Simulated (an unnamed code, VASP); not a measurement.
# GaSb in two plane-wave programs, part 4 of 5

Aim: how closely do two programs agree when they are given the same cell, functional and k mesh? Of the first pair: The structure shown is the end of the unnamed-code relaxation below.

VASP 6.6.1 and the unnamed code.

So far. Step 3 (VASP: single point, r2SCAN, cell relaxed in part, pair …): The run ends at a pressure of 2.90 GPa, with forces up to 0.0038 eV/Å.

**6. VASP: single point, r2SCAN, start cell, pair 2**

Level of this step: r2SCAN; plane waves and PAW (Ga_d, Sb) (VASP).

The same cell, functional, mesh and smearing now go to VASP, with its own data sets.

File INCAR:

```
SYSTEM = GaSb
PREC = Accurate
ENCUT = 440
EDIFF = 1E-06
NELM = 120
ISMEAR = 0
SIGMA = 0.02
LREAL = .FALSE.
ALGO = Normal
METAGGA = R2SCAN
LASPH = .TRUE.
NBANDS = 15
LORBIT = 11
LWAVE = .FALSE.
LCHARG = .FALSE.
ISIF = 2
ISYM = 2
GGA_COMPAT = .FALSE.
EFERMI = MIDGAP
LMIXTAU = .TRUE.
KPAR = 2
```

File POSCAR:

```
GaSb
1.0
    0.0496660000      3.0553160000      3.0553160000
    3.0553160000      0.0496660000      3.0553160000
    3.0553160000      3.0553160000      0.0496660000
Ga Sb
1 1
Direct
    0.9993402917      0.9993402917      0.9993402917
    0.7506597895      0.7506597895      0.7506597895
```

File KPOINTS:

```
Points of the shifted mesh
1728
Reciprocal
 0.0416666667  0.0416666667  0.0416666667 1
 0.0416666667  0.0416666667  0.1250000000 1
 0.0416666667  0.0416666667  0.2083333333 1
 0.0416666667  0.0416666667  0.2916666667 1
 0.0416666667  0.0416666667  0.3750000000 1
 0.0416666667  0.0416666667  0.4583333333 1
 0.0416666667  0.0416666667  0.5416666667 1
 0.0416666667  0.0416666667  0.6250000000 1
 0.0416666667  0.0416666667  0.7083333333 1
 0.0416666667  0.0416666667  0.7916666667 1
 0.0416666667  0.0416666667  0.8750000000 1
 0.0416666667  0.0416666667  0.9583333333 1
 0.0416666667  0.1250000000  0.0416666667 1
 0.0416666667  0.1250000000  0.1250000000 1
 0.0416666667  0.1250000000  0.2083333333 1
 0.0416666667  0.1250000000  0.2916666667 1
 0.0416666667  0.1250000000  0.3750000000 1
 0.0416666667  0.1250000000  0.4583333333 1
 0.0416666667  0.1250000000  0.5416666667 1
 0.0416666667  0.1250000000  0.6250000000 1
 0.0416666667  0.1250000000  0.7083333333 1
 0.0416666667  0.1250000000  0.7916666667 1
 0.0416666667  0.1250000000  0.8750000000 1
 0.0416666667  0.1250000000  0.9583333333 1
 0.0416666667  0.2083333333  0.0416666667 1
 0.0416666667  0.2083333333  0.1250000000 1
 0.0416666667  0.2083333333  0.2083333333 1
 0.0416666667  0.2083333333  0.2916666667 1
 0.0416666667  0.2083333333  0.3750000000 1
 0.0416666667  0.2083333333  0.4583333333 1
 0.0416666667  0.2083333333  0.5416666667 1
 0.0416666667  0.2083333333  0.6250000000 1
 0.0416666667  0.2083333333  0.7083333333 1
 0.0416666667  0.2083333333  0.7916666667 1
 0.0416666667  0.2083333333  0.8750000000 1
 0.0416666667  0.2083333333  0.9583333333 1
 0.0416666667  0.2916666667  0.0416666667 1
 0.0416666667  0.2916666667  0.1250000000 1
 0.0416666667  0.2916666667  0.2083333333 1
 0.0416666667  0.2916666667  0.2916666667 1
 0.0416666667  0.2916666667  0.3750000000 1
 0.0416666667  0.2916666667  0.4583333333 1
 0.0416666667  0.2916666667  0.5416666667 1
 0.0416666667  0.2916666667  0.6250000000 1
 0.0416666667  0.2916666667  0.7083333333 1
 0.0416666667  0.2916666667  0.7916666667 1
 0.0416666667  0.2916666667  0.8750000000 1
 0.0416666667  0.2916666667  0.9583333333 1
 0.0416666667  0.3750000000  0.0416666667 1
 0.0416666667  0.3750000000  0.1250000000 1
 0.0416666667  0.3750000000  0.2083333333 1
 0.0416666667  0.3750000000  0.2916666667 1
 0.0416666667  0.3750000000  0.3750000000 1
 0.0416666667  0.3750000000  0.4583333333 1
 0.0416666667  0.3750000000  0.5416666667 1
 0.0416666667  0.3750000000  0.6250000000 1
 0.0416666667  0.3750000000  0.7083333333 1
 0.0416666667  0.3750000000  0.7916666667 1
 0.0416666667  0.3750000000  0.8750000000 1
 0.0416666667  0.3750000000  0.9583333333 1
 0.0416666667  0.4583333333  0.0416666667 1
 0.0416666667  0.4583333333  0.1250000000 1
 0.0416666667  0.4583333333  0.2083333333 1
 0.0416666667  0.4583333333  0.2916666667 1
 0.0416666667  0.4583333333  0.3750000000 1
 0.0416666667  0.4583333333  0.4583333333 1
 0.0416666667  0.4583333333  0.5416666667 1
 0.0416666667  0.4583333333  0.6250000000 1
 0.0416666667  0.4583333333  0.7083333333 1
 0.0416666667  0.4583333333  0.7916666667 1
 0.0416666667  0.4583333333  0.8750000000 1
 0.0416666667  0.4583333333  0.9583333333 1
 0.0416666667  0.5416666667  0.0416666667 1
 0.0416666667  0.5416666667  0.1250000000 1
 0.0416666667  0.5416666667  0.2083333333 1
 0.0416666667  0.5416666667  0.2916666667 1
 0.0416666667  0.5416666667  0.3750000000 1
 0.0416666667  0.5416666667  0.4583333333 1
 0.0416666667  0.5416666667  0.5416666667 1
 0.0416666667  0.5416666667  0.6250000000 1
 0.0416666667  0.5416666667  0.7083333333 1
 0.0416666667  0.5416666667  0.7916666667 1
 0.0416666667  0.5416666667  0.8750000000 1
 0.0416666667  0.5416666667  0.9583333333 1
 0.0416666667  0.6250000000  0.0416666667 1
 0.0416666667  0.6250000000  0.1250000000 1
 0.0416666667  0.6250000000  0.2083333333 1
 0.0416666667  0.6250000000  0.2916666667 1
 0.0416666667  0.6250000000  0.3750000000 1
 0.0416666667  0.6250000000  0.4583333333 1
 0.0416666667  0.6250000000  0.5416666667 1
 0.0416666667  0.6250000000  0.6250000000 1
 0.0416666667  0.6250000000  0.7083333333 1
 0.0416666667  0.6250000000  0.7916666667 1
 0.0416666667  0.6250000000  0.8750000000 1
 0.0416666667  0.6250000000  0.9583333333 1
 0.0416666667  0.7083333333  0.0416666667 1
 0.0416666667  0.7083333333  0.1250000000 1
 0.0416666667  0.7083333333  0.2083333333 1
 0.0416666667  0.7083333333  0.2916666667 1
 0.0416666667  0.7083333333  0.3750000000 1
 0.0416666667  0.7083333333  0.4583333333 1
 0.0416666667  0.7083333333  0.5416666667 1
 0.0416666667  0.7083333333  0.6250000000 1
 0.0416666667  0.7083333333  0.7083333333 1
 0.0416666667  0.7083333333  0.7916666667 1
 0.0416666667  0.7083333333  0.8750000000 1
 0.0416666667  0.7083333333  0.9583333333 1
 0.0416666667  0.7916666667  0.0416666667 1
 0.0416666667  0.7916666667  0.1250000000 1
 0.0416666667  0.7916666667  0.2083333333 1
 0.0416666667  0.7916666667  0.2916666667 1
[... 1390 lines left out ...]
 0.8750000000  0.4583333333  0.1250000000 1
 0.8750000000  0.4583333333  0.2083333333 1
 0.8750000000  0.4583333333  0.2916666667 1
 0.8750000000  0.4583333333  0.3750000000 1
 0.8750000000  0.4583333333  0.4583333333 1
 0.8750000000  0.4583333333  0.5416666667 1
 0.8750000000  0.4583333333  0.6250000000 1
 0.8750000000  0.4583333333  0.7083333333 1
 0.8750000000  0.4583333333  0.7916666667 1
 0.8750000000  0.4583333333  0.8750000000 1
 0.8750000000  0.4583333333  0.9583333333 1
 0.8750000000  0.5416666667  0.0416666667 1
 0.8750000000  0.5416666667  0.1250000000 1
 0.8750000000  0.5416666667  0.2083333333 1
 0.8750000000  0.5416666667  0.2916666667 1
 0.8750000000  0.5416666667  0.3750000000 1
 0.8750000000  0.5416666667  0.4583333333 1
 0.8750000000  0.5416666667  0.5416666667 1
 0.8750000000  0.5416666667  0.6250000000 1
 0.8750000000  0.5416666667  0.7083333333 1
 0.8750000000  0.5416666667  0.7916666667 1
 0.8750000000  0.5416666667  0.8750000000 1
 0.8750000000  0.5416666667  0.9583333333 1
 0.8750000000  0.6250000000  0.0416666667 1
 0.8750000000  0.6250000000  0.1250000000 1
 0.8750000000  0.6250000000  0.2083333333 1
 0.8750000000  0.6250000000  0.2916666667 1
 0.8750000000  0.6250000000  0.3750000000 1
 0.8750000000  0.6250000000  0.4583333333 1
 0.8750000000  0.6250000000  0.5416666667 1
 0.8750000000  0.6250000000  0.6250000000 1
 0.8750000000  0.6250000000  0.7083333333 1
 0.8750000000  0.6250000000  0.7916666667 1
 0.8750000000  0.6250000000  0.8750000000 1
 0.8750000000  0.6250000000  0.9583333333 1
 0.8750000000  0.7083333333  0.0416666667 1
 0.8750000000  0.7083333333  0.1250000000 1
 0.8750000000  0.7083333333  0.2083333333 1
 0.8750000000  0.7083333333  0.2916666667 1
 0.8750000000  0.7083333333  0.3750000000 1
 0.8750000000  0.7083333333  0.4583333333 1
 0.8750000000  0.7083333333  0.5416666667 1
 0.8750000000  0.7083333333  0.6250000000 1
 0.8750000000  0.7083333333  0.7083333333 1
 0.8750000000  0.7083333333  0.7916666667 1
 0.8750000000  0.7083333333  0.8750000000 1
 0.8750000000  0.7083333333  0.9583333333 1
 0.8750000000  0.7916666667  0.0416666667 1
 0.8750000000  0.7916666667  0.1250000000 1
 0.8750000000  0.7916666667  0.2083333333 1
 0.8750000000  0.7916666667  0.2916666667 1
 0.8750000000  0.7916666667  0.3750000000 1
 0.8750000000  0.7916666667  0.4583333333 1
 0.8750000000  0.7916666667  0.5416666667 1
 0.8750000000  0.7916666667  0.6250000000 1
 0.8750000000  0.7916666667  0.7083333333 1
 0.8750000000  0.7916666667  0.7916666667 1
 0.8750000000  0.7916666667  0.8750000000 1
 0.8750000000  0.7916666667  0.9583333333 1
 0.8750000000  0.8750000000  0.0416666667 1
 0.8750000000  0.8750000000  0.1250000000 1
 0.8750000000  0.8750000000  0.2083333333 1
 0.8750000000  0.8750000000  0.2916666667 1
 0.8750000000  0.8750000000  0.3750000000 1
 0.8750000000  0.8750000000  0.4583333333 1
 0.8750000000  0.8750000000  0.5416666667 1
 0.8750000000  0.8750000000  0.6250000000 1
 0.8750000000  0.8750000000  0.7083333333 1
 0.8750000000  0.8750000000  0.7916666667 1
 0.8750000000  0.8750000000  0.8750000000 1
 0.8750000000  0.8750000000  0.9583333333 1
 0.8750000000  0.9583333333  0.0416666667 1
 0.8750000000  0.9583333333  0.1250000000 1
 0.8750000000  0.9583333333  0.2083333333 1
 0.8750000000  0.9583333333  0.2916666667 1
 0.8750000000  0.9583333333  0.3750000000 1
 0.8750000000  0.9583333333  0.4583333333 1
 0.8750000000  0.9583333333  0.5416666667 1
 0.8750000000  0.9583333333  0.6250000000 1
 0.8750000000  0.9583333333  0.7083333333 1
 0.8750000000  0.9583333333  0.7916666667 1
 0.8750000000  0.9583333333  0.8750000000 1
 0.8750000000  0.9583333333  0.9583333333 1
 0.9583333333  0.0416666667  0.0416666667 1
 0.9583333333  0.0416666667  0.1250000000 1
 0.9583333333  0.0416666667  0.2083333333 1
 0.9583333333  0.0416666667  0.2916666667 1
 0.9583333333  0.0416666667  0.3750000000 1
 0.9583333333  0.0416666667  0.4583333333 1
 0.9583333333  0.0416666667  0.5416666667 1
 0.9583333333  0.0416666667  0.6250000000 1
 0.9583333333  0.0416666667  0.7083333333 1
 0.9583333333  0.0416666667  0.7916666667 1
 0.9583333333  0.0416666667  0.8750000000 1
 0.9583333333  0.0416666667  0.9583333333 1
 0.9583333333  0.1250000000  0.0416666667 1
 0.9583333333  0.1250000000  0.1250000000 1
 0.9583333333  0.1250000000  0.2083333333 1
 0.9583333333  0.1250000000  0.2916666667 1
 0.9583333333  0.1250000000  0.3750000000 1
 0.9583333333  0.1250000000  0.4583333333 1
 0.9583333333  0.1250000000  0.5416666667 1
 0.9583333333  0.1250000000  0.6250000000 1
 0.9583333333  0.1250000000  0.7083333333 1
 0.9583333333  0.1250000000  0.7916666667 1
 0.9583333333  0.1250000000  0.8750000000 1
 0.9583333333  0.1250000000  0.9583333333 1
 0.9583333333  0.2083333333  0.0416666667 1
 0.9583333333  0.2083333333  0.1250000000 1
 0.9583333333  0.2083333333  0.2083333333 1
 0.9583333333  0.2083333333  0.2916666667 1
 0.9583333333  0.2083333333  0.3750000000 1
 0.9583333333  0.2083333333  0.4583333333 1
 0.9583333333  0.2083333333  0.5416666667 1
 0.9583333333  0.2083333333  0.6250000000 1
 0.9583333333  0.2083333333  0.7083333333 1
 0.9583333333  0.2083333333  0.7916666667 1
 0.9583333333  0.2083333333  0.8750000000 1
 0.9583333333  0.2083333333  0.9583333333 1
 0.9583333333  0.2916666667  0.0416666667 1
 0.9583333333  0.2916666667  0.1250000000 1
 0.9583333333  0.2916666667  0.2083333333 1
 0.9583333333  0.2916666667  0.2916666667 1
 0.9583333333  0.2916666667  0.3750000000 1
 0.9583333333  0.2916666667  0.4583333333 1
 0.9583333333  0.2916666667  0.5416666667 1
 0.9583333333  0.2916666667  0.6250000000 1
 0.9583333333  0.2916666667  0.7083333333 1
 0.9583333333  0.2916666667  0.7916666667 1
 0.9583333333  0.2916666667  0.8750000000 1
 0.9583333333  0.2916666667  0.9583333333 1
 0.9583333333  0.3750000000  0.0416666667 1
 0.9583333333  0.3750000000  0.1250000000 1
 0.9583333333  0.3750000000  0.2083333333 1
 0.9583333333  0.3750000000  0.2916666667 1
 0.9583333333  0.3750000000  0.3750000000 1
 0.9583333333  0.3750000000  0.4583333333 1
 0.9583333333  0.3750000000  0.5416666667 1
 0.9583333333  0.3750000000  0.6250000000 1
 0.9583333333  0.3750000000  0.7083333333 1
 0.9583333333  0.3750000000  0.7916666667 1
 0.9583333333  0.3750000000  0.8750000000 1
 0.9583333333  0.3750000000  0.9583333333 1
 0.9583333333  0.4583333333  0.0416666667 1
 0.9583333333  0.4583333333  0.1250000000 1
 0.9583333333  0.4583333333  0.2083333333 1
 0.9583333333  0.4583333333  0.2916666667 1
 0.9583333333  0.4583333333  0.3750000000 1
 0.9583333333  0.4583333333  0.4583333333 1
 0.9583333333  0.4583333333  0.5416666667 1
 0.9583333333  0.4583333333  0.6250000000 1
 0.9583333333  0.4583333333  0.7083333333 1
 0.9583333333  0.4583333333  0.7916666667 1
 0.9583333333  0.4583333333  0.8750000000 1
 0.9583333333  0.4583333333  0.9583333333 1
 0.9583333333  0.5416666667  0.0416666667 1
 0.9583333333  0.5416666667  0.1250000000 1
 0.9583333333  0.5416666667  0.2083333333 1
 0.9583333333  0.5416666667  0.2916666667 1
 0.9583333333  0.5416666667  0.3750000000 1
 0.9583333333  0.5416666667  0.4583333333 1
 0.9583333333  0.5416666667  0.5416666667 1
 0.9583333333  0.5416666667  0.6250000000 1
 0.9583333333  0.5416666667  0.7083333333 1
 0.9583333333  0.5416666667  0.7916666667 1
 0.9583333333  0.5416666667  0.8750000000 1
 0.9583333333  0.5416666667  0.9583333333 1
 0.9583333333  0.6250000000  0.0416666667 1
 0.9583333333  0.6250000000  0.1250000000 1
 0.9583333333  0.6250000000  0.2083333333 1
 0.9583333333  0.6250000000  0.2916666667 1
 0.9583333333  0.6250000000  0.3750000000 1
 0.9583333333  0.6250000000  0.4583333333 1
 0.9583333333  0.6250000000  0.5416666667 1
 0.9583333333  0.6250000000  0.6250000000 1
 0.9583333333  0.6250000000  0.7083333333 1
 0.9583333333  0.6250000000  0.7916666667 1
 0.9583333333  0.6250000000  0.8750000000 1
 0.9583333333  0.6250000000  0.9583333333 1
 0.9583333333  0.7083333333  0.0416666667 1
 0.9583333333  0.7083333333  0.1250000000 1
 0.9583333333  0.7083333333  0.2083333333 1
 0.9583333333  0.7083333333  0.2916666667 1
 0.9583333333  0.7083333333  0.3750000000 1
 0.9583333333  0.7083333333  0.4583333333 1
 0.9583333333  0.7083333333  0.5416666667 1
 0.9583333333  0.7083333333  0.6250000000 1
 0.9583333333  0.7083333333  0.7083333333 1
 0.9583333333  0.7083333333  0.7916666667 1
 0.9583333333  0.7083333333  0.8750000000 1
 0.9583333333  0.7083333333  0.9583333333 1
 0.9583333333  0.7916666667  0.0416666667 1
 0.9583333333  0.7916666667  0.1250000000 1
 0.9583333333  0.7916666667  0.2083333333 1
 0.9583333333  0.7916666667  0.2916666667 1
 0.9583333333  0.7916666667  0.3750000000 1
 0.9583333333  0.7916666667  0.4583333333 1
 0.9583333333  0.7916666667  0.5416666667 1
 0.9583333333  0.7916666667  0.6250000000 1
 0.9583333333  0.7916666667  0.7083333333 1
 0.9583333333  0.7916666667  0.7916666667 1
 0.9583333333  0.7916666667  0.8750000000 1
 0.9583333333  0.7916666667  0.9583333333 1
 0.9583333333  0.8750000000  0.0416666667 1
 0.9583333333  0.8750000000  0.1250000000 1
 0.9583333333  0.8750000000  0.2083333333 1
 0.9583333333  0.8750000000  0.2916666667 1
 0.9583333333  0.8750000000  0.3750000000 1
 0.9583333333  0.8750000000  0.4583333333 1
 0.9583333333  0.8750000000  0.5416666667 1
 0.9583333333  0.8750000000  0.6250000000 1
 0.9583333333  0.8750000000  0.7083333333 1
 0.9583333333  0.8750000000  0.7916666667 1
 0.9583333333  0.8750000000  0.8750000000 1
 0.9583333333  0.8750000000  0.9583333333 1
 0.9583333333  0.9583333333  0.0416666667 1
 0.9583333333  0.9583333333  0.1250000000 1
 0.9583333333  0.9583333333  0.2083333333 1
 0.9583333333  0.9583333333  0.2916666667 1
 0.9583333333  0.9583333333  0.3750000000 1
 0.9583333333  0.9583333333  0.4583333333 1
 0.9583333333  0.9583333333  0.5416666667 1
 0.9583333333  0.9583333333  0.6250000000 1
 0.9583333333  0.9583333333  0.7083333333 1
 0.9583333333  0.9583333333  0.7916666667 1
 0.9583333333  0.9583333333  0.8750000000 1
 0.9583333333  0.9583333333  0.9583333333 1
```

PAW data sets: Ga_d and Sb (PBE family, release 64).

Launch:

```console
> mpirun -np 2 vasp_std
```

Numbers of over 12 decimals in the logs are rounded to 6 here.

Output:

```text
[banner, memory and clock lines left out]
running    2 mpi-ranks, on    1 nodes
[...]
[... a notice as in an earlier step ...]

 LDA part: xc-table for (None), standard interpolation
 POSCAR, INCAR and KPOINTS ok, starting setup
[...]
entering main loop
       N       E                     dE             d eps       ncg     rms          rms(c)
DAV:   1     0.466447466815E+02    0.46645E+02   -0.82912E+03 52631   0.140E+03
DAV:   2    -0.334662449196E+02   -0.80111E+02   -0.77432E+02 59925   0.291E+02
DAV:   3    -0.393022735275E+02   -0.58360E+01   -0.58197E+01 61990   0.665E+01
DAV:   4    -0.394008944354E+02   -0.98621E-01   -0.98607E-01 64446   0.979E+00
[...]
DAV:  17    -0.375847482397E+02   -0.16257E-05   -0.29892E-06 72322   0.242E-02    0.112E-03
DAV:  18    -0.375847493565E+02   -0.11168E-05   -0.35982E-07 40494   0.788E-03    0.806E-04
DAV:  19    -0.375847496111E+02   -0.25465E-06   -0.98823E-08 31681   0.318E-03
   1 F= -.37584750E+02 E0= -.37584750E+02  d E =0.000000E+00
```

OUTCAR, selected parts (step 6):

```text
  Total        0.7402442      0.7402442      0.7402442     -0.3138047     -0.3138047     -0.3138047
  in kB       21.3111577     21.3111577     21.3111577     -9.0342370     -9.0342370     -9.0342370
  external PRESSURE =      21.3111577 kB  Pullay stress =       0.0000000 kB

 POSITION                                       TOTAL-FORCE (eV/Angst)
 -----------------------------------------------------------------------------------
      6.15623      6.15623      6.15623        -0.053893     -0.053893     -0.053893
      4.62429      4.62429      4.62429         0.053893      0.053893      0.053893
 -----------------------------------------------------------------------------------
    total drift:                                0.002519      0.002519      0.002520

  FREE ENERGIE OF THE ION-ELECTRON SYSTEM (eV)
  ---------------------------------------------------
  free  energy   TOTEN  =       -37.5847496111 eV

  energy  without entropy=      -37.5847496111  energy(sigma->0) =      -37.58474961

[... 1 part as in an earlier step ...]

[... 2 further parts left out ...]
[key lines of the parts left out:]
E-fermi :   5.4251
```

The run ends at a pressure of 2.13 GPa, with forces up to 0.093 eV/Å.

**7. Side by side**

What differs besides the data sets and the points named for the pairs above, as far as they apply: the data sets hold 28 valence electrons in the unnamed code (on its PAW soft_1 files) and 18 in VASP; the cutoff is 500 eV in the unnamed code and 440 eV in VASP. Total energies have different zeros and are not compared.

Forces (eV/Å; atoms numbered as in POSCAR):

| atom | unnamed code x, y, z | VASP x, y, z |
| --- | --- | --- |
| Ga1 | -0.054, -0.054, -0.054 | -0.054, -0.054, -0.054 |
| Sb2 | 0.054, 0.054, 0.054 | 0.054, 0.054, 0.054 |

The forces differ by 0.1 meV/Å r.m.s., which is 0.2 % of the r.m.s. force of 0.054 eV/Å (both taken over all components).

**8. The unnamed code: relaxation, r2SCAN**

This run makes the geometry at which the two programs are then compared. The cell compared in this pair holds 55.90 Å³, against 55.65 Å³ for the pair before.

The structure compared here is the end of the unnamed-code relaxation.

This is the run of step 5 again, met here at its other cell.

**9. VASP: single point, r2SCAN, cell relaxed in part, pair 3**

The same cell, functional, mesh and smearing now go to VASP, with its own data sets.

Changes to INCAR since step 6:

```diff
@@ -2,3 +2,3 @@
 PREC = Accurate
-ENCUT = 440
+ENCUT = 550
 EDIFF = 1E-06
```

File POSCAR:

```
GaSb
1.0
    0.0590021561      3.0646527719      3.0646527719
    3.0646527719      0.0590021561      3.0646527719
    3.0646527719      3.0646527719      0.0590021561
Ga Sb
1 1
Direct
    0.9986294343      0.9986294343      0.9986294343
    0.7513705657      0.7513705657      0.7513705657
```

KPOINTS is that of step 6.

Launch:

```console
> mpirun -np 2 vasp_std
```

Output:

```text
[... set-up lines as in an earlier step ...]
 entering main loop
       N       E                     dE             d eps       ncg     rms          rms(c)
DAV:   1     0.544070241046E+02    0.54407E+02   -0.92186E+03 52384   0.159E+03
DAV:   2    -0.326974233034E+02   -0.87104E+02   -0.83962E+02 60051   0.327E+02
DAV:   3    -0.392889944935E+02   -0.65916E+01   -0.65681E+01 62123   0.719E+01
DAV:   4    -0.394042637954E+02   -0.11527E+00   -0.11525E+00 63676   0.106E+01
[...]
DAV:  15    -0.375869191122E+02   -0.14287E-04   -0.40287E-05 69483   0.632E-02    0.374E-03
DAV:  16    -0.375869630047E+02   -0.43893E-04   -0.49577E-05 53485   0.558E-02    0.166E-03
DAV:  17    -0.375869638178E+02   -0.81308E-06   -0.18965E-06 65344   0.187E-02
   1 F= -.37586964E+02 E0= -.37586964E+02  d E =-.989478-168
```

(Continued in part 5 of 5.)

[Lines on the potential files, build, host, timing and source positions are cut from VASP's logs without a mark.]

[Logs are printed without paths, hosts, clocks, repeated set-up lines and the standing remarks that a program may print on its own settings, such as how far it seeks lower states.]

[Hosts, paths, dates, database ids (printed as entryN), source tags and the programs' standing remarks are cut or masked in the printed files.]

[VASP runs that did not converge can be left out without a line of their own.]
